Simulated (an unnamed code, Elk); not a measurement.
**Band table of BePd**

```
CELL_PARAMETERS angstrom
2.81300 0.00000 0.00000
0.00000 2.81300 0.00000
0.00000 0.00000 2.81300
ATOMIC_POSITIONS crystal
Be 0.00000 0.00000 0.00000
Pd 0.50000 0.50000 0.50000
```

Atom numbers follow the list: Be1, Pd2.

The cell is COD entry 9008808, as deposited and not checked against the literature; nothing was relaxed.

Spin polarisation is left out, and whether a magnetic state lies lower isn't shown here.

Theory: Elk 11.2.3 with local patches, DFT, PBE, all-electron APW+lo, Dirac cores, scalar-relativistic bands with second-variational spin-orbit coupling.

The runs use a Γ-centred 12×12×12 k mesh, Fermi–Dirac smearing of 0.0544 eV, R·Kmax = 8 on the mean sphere radius, lmax = 10, no spin polarisation; the unnamed code's LAPW agrees with Elk's plain run of this crystal in finding no gap (where the two part, Elk's levels and gaps are left out); second-variational spin–orbit splittings of p shells run somewhat low.

Path points, in fractions of the reciprocal vectors: Γ (0.000, 0.000, 0.000), X (0.000, 0.500, 0.000), M (0.500, 0.500, 0.000), R (0.500, 0.500, 0.500). Levels in eV from the Fermi level, one of each degenerate spinor pair; bands 9 to 31, counted from the lowest band of the run. The gap is zero.

```
# k(1/Å) point b9 b11 b13 b15 b17 b19 b21 b23 b25 b27 b29 b31
0.000 Γ -9.68 -5.62 -5.62 -2.44 -2.44 -2.14 5.25 5.47 5.47 14.39 14.39 16.91
0.372 - -9.17 -5.50 -5.36 -2.90 -2.75 -2.26 3.68 6.28 6.43 13.74 15.64 17.64
0.745 - -7.90 -5.27 -4.86 -3.65 -3.49 -2.22 1.10 8.46 8.58 12.48 15.85 17.39
1.117 X -7.02 -5.14 -4.72 -3.99 -3.81 -2.19 -0.02 10.14 10.19 11.87 14.97 15.36
1.396 - -6.68 -5.36 -4.95 -3.83 -3.28 -2.37 -0.05 8.67 9.99 12.11 13.67 15.86
1.675 - -6.15 -5.86 -4.33 -3.64 -2.80 -2.52 -0.16 7.17 8.85 9.54 15.33 17.78
1.954 - -6.69 -5.15 -3.47 -3.26 -3.02 -2.03 -0.55 6.27 6.45 9.07 16.09 17.01
2.234 M -6.88 -4.91 -3.43 -3.28 -1.98 -1.75 -1.30 5.51 5.98 8.87 16.26 16.52
2.628 - -6.60 -5.34 -3.45 -3.31 -3.12 -2.93 0.32 5.67 7.90 9.14 16.15 17.31
3.023 - -7.56 -5.25 -4.56 -3.83 -3.16 -2.83 2.35 5.39 8.46 12.26 15.94 18.91
3.418 - -9.09 -5.45 -5.35 -2.96 -2.70 -2.42 4.36 5.31 6.46 14.35 16.00 17.07
3.813 Γ -9.68 -5.62 -5.62 -2.44 -2.44 -2.14 5.25 5.47 5.47 14.39 14.39 16.91
4.200 - -9.11 -5.41 -5.39 -2.86 -2.72 -2.49 5.00 5.10 5.92 15.30 15.31 16.88
4.587 - -7.61 -4.91 -4.78 -3.57 -3.39 -3.20 4.51 4.52 6.60 14.04 16.78 17.06
4.974 - -6.44 -5.26 -5.05 -3.28 -3.08 -2.11 4.35 4.41 6.44 10.83 12.37 12.67
5.361 - -6.38 -6.13 -5.97 -1.95 -1.87 1.53 4.77 4.81 5.34 8.72 8.97 9.22
5.747 R -6.48 -6.48 -6.30 -1.23 -1.23 4.75 5.23 5.90 5.90 6.62 6.62 6.80
6.063 - -6.42 -6.24 -6.06 -1.89 -1.52 2.97 3.35 5.18 6.71 6.76 8.52 9.38
6.379 - -6.30 -5.67 -5.38 -3.13 -2.52 0.89 0.94 6.32 6.99 9.10 9.50 12.73
6.695 - -5.98 -5.56 -4.86 -4.21 -3.03 -1.18 0.16 7.57 7.89 10.55 11.83 15.75
7.011 - -6.59 -5.38 -4.91 -4.17 -2.89 -2.44 -0.02 8.74 9.43 12.52 14.17 14.39
7.327 X -7.02 -5.14 -4.72 -3.99 -3.81 -2.19 -0.02 10.14 10.19 11.87 14.97 15.36
8.906 R -6.48 -6.48 -6.30 -1.23 -1.23 4.75 5.23 5.90 5.90 6.62 6.62 6.80
9.278 - -6.55 -6.04 -5.90 -2.38 -1.25 2.71 3.01 5.18 5.65 6.96 9.77 10.03
9.651 - -6.77 -4.85 -4.65 -4.12 -1.29 -0.11 0.15 5.56 5.79 8.01 13.68 13.94
10.023 M -6.88 -4.91 -3.43 -3.28 -1.98 -1.75 -1.30 5.51 5.98 8.87 16.26 16.52
```

Wall time with 2 atoms in the input: unnamed code, 18 s, on one thread (processor not recorded). Time covers all that its run computed. The unnamed code was a development build.
